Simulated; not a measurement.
NbSiAs:

```
CELL_PARAMETERS angstrom
3.49080 0.00000 0.00000
0.00000 3.49080 0.00000
0.00000 0.00000 7.89920
ATOMIC_POSITIONS crystal
Nb 0.00000 0.50000 0.74420
Nb 0.50000 0.00000 0.25580
As 0.00000 0.50000 0.38830
As 0.50000 0.00000 0.61170
Si 0.50000 0.50000 0.00000
Si 0.00000 0.00000 0.00000
```

Program: an electronic-structure code. Alike in all runs: task projected density of states; potentials or basis built-in PAW; no spin polarisation; cell as given; k mesh 8 × 8 × 4; smearing fermi-dirac 0.05 eV.

Task: Order these runs on this cell by their pressure, lowest first.
A. level LDA; cutoff (eV) 420
B. level r2SCAN; cutoff (eV) 500
C. level PBEsol; cutoff (eV) 420

Result: A (-4.9 GPa), C (-2.0 GPa), B (1.5 GPa).

Caveats: the PAW data sets come from PBE, with cores solved anew for the run's functional, which leaves a small shift of forces and pressure.

Timing: 3 timed runs behind this (inputs of 6 atoms) took 18 to 36 s of wall time each, on 2 threads of Arm Neoverse V1. The hosts were shared, so the times are rough. The program was a development build.
